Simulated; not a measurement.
Working through a reaction energy of CsCdBr3 from CsBr and CdBr2

Computed with an electronic-structure code, Python API.

Run as a notebook:

**Cell 1**
```python
from collections import Counter
import warnings

import dft as az
from ase import Atoms
import numpy as np


def run_phase(name, crystal):
    calc = (
        crystal.calculation()
        .functional("pbesol")
        .scf(tolerance=1e-08)
        .basis(460)
        .kpoints(spacing=0.44)
        .occupations("fixed")
        .stress()
    )
    calc = calc.relax(force_tolerance=0.01, cell=True)
    return calc.run()


def counts(outcome):
    return Counter(site.symbol for site in outcome.lattice.sites)
```

**Cell 2**
```python
def volume_per_atom(outcome):
    return abs(np.linalg.det(outcome.lattice.cell_ang)) / len(outcome.lattice.sites)
```

**Cell 3**
```python
warnings.simplefilter("ignore", az.DeckWarning)
```

**Cell 4**
```python
phases = {}
cscdbr3_p6_3_mmc = (
    az.Lattice.from_parameters(7.861, 7.861, 6.726, alpha=90.0, beta=90.0, gamma=120.0)
    .atom("Cs", (2 / 3, 1 / 3, 0.25))
    .atom("Cs", (1 / 3, 2 / 3, 0.75))
    .atom("Cd", (0.0, 0.0, 0.0))
    .atom("Cd", (0.0, 0.0, 0.5))
    .atom("Br", (0.1667, 0.8333, 0.25))
    .atom("Br", (0.3334, 0.1667, 0.75))
    .atom("Br", (0.1667, 0.3334, 0.25))
    .atom("Br", (0.8333, 0.1667, 0.75))
    .atom("Br", (0.6666, 0.8333, 0.25))
    .atom("Br", (0.8333, 0.6666, 0.75))
)
phases["CsCdBr3 P6_3/mmc"] = cscdbr3_p6_3_mmc
atoms = Atoms(
    ["Cs", "Br"],
    scaled_positions=[
        (0.0, 0.0, 0.0),
        (0.5, 0.5, 0.5),
    ],
    cell=[
        (4.286, 0.0, 0.0),
        (0.0, 4.286, 0.0),
        (0.0, 0.0, 4.286),
    ],
    pbc=True,
)
csbr_pm_3m = az.Crystal.from_ase(atoms)
phases["CsBr Pm-3m"] = csbr_pm_3m
cdbr2_r_3m = (
    az.Lattice.from_parameters(3.95, 3.95, 18.67, alpha=90, beta=90, gamma=120)
    .space_group(166)
    .atom("Cd", (0.0, 0.0, 0.0))
    .atom("Br", (0.0, 0.0, 0.25))
    .primitive()
)
phases["CdBr2 R-3m"] = cdbr2_r_3m
```

**Cell 5**
```python
done = {}
for name, crystal in phases.items():
    done[name] = run_phase(name, crystal)
    print(f"{name}: {done[name].report['energy_sigma0_ev']:.4f} eV, {len(done[name].lattice.sites)} atoms")
```
Output:
```text
CsCdBr3 P6_3/mmc: -43971.2477 eV, 10 atoms
CsBr Pm-3m: -8325.8302 eV, 2 atoms
CdBr2 R-3m: -13659.5805 eV, 3 atoms
```

**Cell 6**
```python
# balance the reaction cell by cell
elements = sorted(counts(done["CsCdBr3 P6_3/mmc"]))
matrix = np.array([[counts(done[name])[e] for name in ("CsBr Pm-3m", "CdBr2 R-3m")] for e in elements], float)
x = np.linalg.lstsq(matrix, [counts(done["CsCdBr3 P6_3/mmc"])[e] for e in elements], rcond=None)[0]
energy = done["CsCdBr3 P6_3/mmc"].report["energy_sigma0_ev"] - sum(k * done[name].report["energy_sigma0_ev"] for k, name in zip(x, ("CsBr Pm-3m", "CdBr2 R-3m")))
n = len(done["CsCdBr3 P6_3/mmc"].lattice.sites)
before = sum(k * len(done[name].lattice.sites) * volume_per_atom(done[name]) for k, name in zip(x, ("CsBr Pm-3m", "CdBr2 R-3m"))) / n
print(f"{x[0]:.3f} cells of CsBr Pm-3m + {x[1]:.3f} cells of CdBr2 R-3m -> 1 cell of CsCdBr3 P6_3/mmc")
print(f"reaction energy {1000 * energy / n:+.1f} meV/atom ({96.4853 * energy / n:+.2f} kJ per mole of atoms)")
print(f"volume per atom {before:.3f} -> {volume_per_atom(done['CsCdBr3 P6_3/mmc']):.3f} A^3")
```
Output:
```text
2.000 cells of CsBr Pm-3m + 2.000 cells of CdBr2 R-3m -> 1 cell of CsCdBr3 P6_3/mmc
reaction energy -42.6 meV/atom (-4.11 kJ per mole of atoms)
volume per atom 33.153 -> 33.691 A^3
```

The reaction energy is -42.6 meV an atom, so the product lies below the reactants. The volume per atom goes from 33.153 to 33.691 Å³ (+1.6 %).

Total energies depend on the potentials; only differences at equal settings carry meaning. The program warned that this SCF threshold is loose for forces or stresses. Of the deposited cell: the entry's cell lengths or inner coordinates differ somewhat from later room-temperature determinations. The cells come from databases of deposited and of computed structures, and not all need be stable phases. The reactants and the product are the structures named, not necessarily the lowest of each compound, so sign and change of volume hang on that choice. A semilocal functional's error on such energies is often 0.05 to 0.1 eV an atom, and 0.1 to 0.3 eV against gases such as O2 or F2. The script silences the warnings on its input, which a real study should read. It ran for 39 s on 1 thread of Intel(R) Xeon(R) 6975P-C (Granite Rapids) (shared host), peak memory 0.74 GiB.

(Lines on the test bed's own set-up are left out of the output.)
